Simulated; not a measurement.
# ZnS (Wurtzite-2H): the effect of functional

The system is ZnS (Wurtzite-2H).

```
CELL_PARAMETERS angstrom
3.88574 0.00000 0.00000
-1.94287 3.36515 0.00000
0.00000 0.00000 6.35627
ATOMIC_POSITIONS crystal
Zn 0.66667 0.33333 0.50000
Zn 0.33333 0.66667 0.00000
S 0.66667 0.33333 0.88500
S 0.33333 0.66667 0.38500
```

The cell isn't the ideal one: volume scaled by 1.06.

Alike in all runs:

| Item | Value |
| --- | --- |
| Program | unnamed code |
| Task | single point |
| Potentials or basis | all-electron LAPW, scalar-relativistic |
| Basis error allowed | 0.002 eV/atom |
| k mesh | 8 × 8 × 5 |
| Occupations | fermi-dirac, width 0.05 eV |
| Spin | no spin polarisation |

```csv
functional,cutoff,gap on the mesh (eV),pressure (GPa),largest force (eV/Å)
LDA,253 eV (chosen from the basis error),1.72,-7.3,0.23
PBEsol,252 eV (chosen from the basis error),?,?,?
r2SCAN,252 eV (chosen from the basis error),2.54,-3.9,0.25
```

Q: What does the run with functional PBEsol give?

A: gap on the mesh 1.85 eV; pressure -5.0 GPa; largest force 0.24 eV/Å.

Wall-clock times with 4 atoms in the input: PBEsol single point, 19 s; LDA single point, 23 s; r2SCAN single point, 26 s. They ran on 2 threads of Arm Neoverse V2. Each time covers all that its run computed. The hosts were shared, so the times are rough. The program was a development build.
